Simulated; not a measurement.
Crystal: Tl2S.

```
CELL_PARAMETERS angstrom
4.05000 0.00000 0.00000
-2.02500 3.50740 0.00000
0.00000 0.00000 6.06333
ATOMIC_POSITIONS crystal
Tl 0.66667 0.33333 0.27420
Tl 0.33333 0.66667 0.72580
S 0.00000 0.00000 0.00000
```

The cell comes from a database or a generator and needn't be the stable form of this composition.

| Item | Value |
| --- | --- |
| Program | unnamed code |
| Task | single point |
| Functional | PBE |
| Potentials or basis | built-in PAW |
| Cutoff | 420 eV (not typed: the program's choice for these potentials) |
| k mesh | 8 × 8 × 5 |
| Occupations | fermi-dirac, width 0.05 eV |
| Spin | no spin polarisation |

On this cell: pressure 3.6 GPa; largest force 0.157 eV/Å; band gap on the k mesh none (metal or under the smearing width).

The same run follows on a disturbed copy (atoms moved at random, drawn with an rms of 0.05 Å):

```
Tl S
1.0
     4.05000    0.00000    0.00000
    -2.02500    3.50740    0.00000
     0.00000    0.00000    6.06333
Tl S
2 1
Cartesian
  2.0429 1.1873 1.5989
  -0.0222 2.3155 4.4401
  0.0124 0.0302 -0.0394
```

Question: What does the disturbed cell give?

Answer: The energy (extrapolated to zero smearing) moves by +12.6 meV/atom; pressure 4.6 GPa; largest force 0.575 eV/Å; band gap on the k mesh none (metal or under the smearing width).

Forces in eV/Å, atoms in the order of the input:
```
Tl  -0.024  0.001  0.431
Tl   0.066  0.107 -0.561
S   -0.043 -0.108  0.129
```

Stress tensor (GPa, compression positive):
```
 4.55 -0.11 -0.19
-0.11  4.80 -0.24
-0.19 -0.24  4.50
```

Cost: of two timed runs behind this (PBE single point; inputs of 3 atoms), the shorter took 3.4 s of wall time and the longer 21 s, on 2 threads of Arm Neoverse N1. Launch command: `dft run input.yaml --threads 2 --pin off --max-ram 5120MiB --backend cpu --events-out ev --progress --plain --runs-dir out`. The hosts were shared with other jobs. The program was a development build.
